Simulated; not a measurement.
## Orbital character of the bands of HBr

```xyz
4
Lattice="3.0600 -2.7200 0.0000 3.0600 2.7200 0.0000 0.0000 0.0000 5.6140" Properties=species:S:1:pos:R:3 pbc="T T T"
H     3.0600   -2.3120    4.6091
H     3.0600    2.3120    1.8021
Br    3.0600   -1.3600    0.0000
Br    3.0600    1.3600    2.8070
```

Atom numbers follow the list: H1, H2, Br3, Br4.

The cell comes from COD entry 1538548, which wasn't checked; take it as a given geometry.

All numbers below come from DFT, PBE, all-electron LAPW, scalar-relativistic.

Numerical set-up: a Γ-centred 6×6×4 k mesh, Fermi–Dirac smearing of 0.02 eV, basis error target 0.5 meV/atom, no spin polarisation.

Weights are projections on a minimal set of Löwdin-orthogonalised atomic shells, summed over atoms of an element; the rest lies outside that basis, and weights on diffuse cation s shells are inflated where empty shells are missing from it. Energies are in eV from the valence-band top.

Points: T (0.500, 0.500, -0.500), Y (0.500, 0.500, 0.000).

```csv
state,character
"T, -13.89 eV (×2)","Br 4s 85 %, H 1s 14 %"
"T, -4.58 eV (×2)",?
"T, -1.33 eV (×2)",Br 4p 100 %
"T, -1.14 eV (×2)",Br 4p 99 %
"Y, -13.75 eV",?
"Y, -4.62 eV",?
"Y, -4.57 eV",?
"Y, -1.89 eV",Br 4p 100 %
"Y, -1.05 eV",Br 4p 99 %
"Y, -0.78 eV",Br 4p 100 %
"Y, -0.63 eV",Br 4p 100 %
```

Task: Fill in "character" for the row "Y, -4.62 eV".

Result: Br 4p 66 %, H 1s 23 %, Br 4s 9 %.

Task: Give the missing entry: row "Y, -13.75 eV", column "character".

Result: Br 4s 88 %, H 1s 11 %.

Task: Give the missing entry: row "T, -4.58 eV (×2)", column "character".

Result: Br 4p 62 %, H 1s 27 %, Br 4s 9 %.

Task: Give the missing entry: row "Y, -4.57 eV", column "character".

Result: Br 4p 60 %, H 1s 31 %, Br 4s 8 %.

Run time: the run behind this (4 atoms in its input) took 3.7 min on one thread (processor not recorded). The program was a development build.
